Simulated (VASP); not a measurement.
Runs of VASP 6.6.1 on BPO4. Symmetry: I-4, No. 82, tetragonal system. The conventional cell has a = 4.332 Å, b = 4.332 Å, c = 6.640 Å, α = 90.00°, β = 90.00°, γ = 90.00°. P (site symmetry -4) has 4 O at 1.54 Å as nearest neighbours. O (site symmetry 1) is surrounded by 1 B at 1.44 Å and 1 P at 1.54 Å. B (site symmetry -4) is surrounded by 4 O at 1.44 Å. 

```csv
task,level,cell,cutoff (eV),smearing,gap on the mesh (eV),pressure (GPa),relaxed volume (Å³/atom),largest force (eV/Å)
single point,PBE,as given,520,gaussian 0.014 eV,7.48,7.7,-,1.42
relaxation of cell and atoms,BLYP+D4,relaxed,600,fermi-dirac 0.05 eV,7.48,0.1,(a),0.01
relaxation of cell and atoms,BLYP+D3,relaxed,600,fermi-dirac 0.05 eV,(b),-0.1,10.67,0.01
relaxation of cell and atoms,BLYP+D3(BJ),relaxed,600,fermi-dirac 0.05 eV,7.48,0.0,10.50,0.01
```

Alike in all rows: potentials or basis VASP PAW PBE potentials, release 64 (P, O, B); no spin polarisation; k mesh 9 × 9 × 9.

Q: Fill in the values left out.

A: (a) 10.48; (b) 7.40.

Caveats: an odd mesh through Γ misses points on the zone boundary, where band edges often lie; the PAW data sets were made with another functional, which shifts forces and pressure a little (some runs); forces of over 1 eV/Å show positions far from the minimum, so gaps and moduli don't describe the material at rest (some runs).

Wall times with 6 atoms in the input: PBE single point, 1.7 min; BLYP+D3 cell relaxation, 15 min; BLYP+D4 cell relaxation, 19 min; BLYP+D3(BJ) cell relaxation, 27 min. They ran on one MPI rank of Intel Xeon Platinum 8259CL (Skylake/Cascade Lake). Launch command: `mpirun -np 1 vasp_std > vasp.out`. The times give a sense of scale, and aren't a controlled comparison. The hosts were shared, so the times are rough.
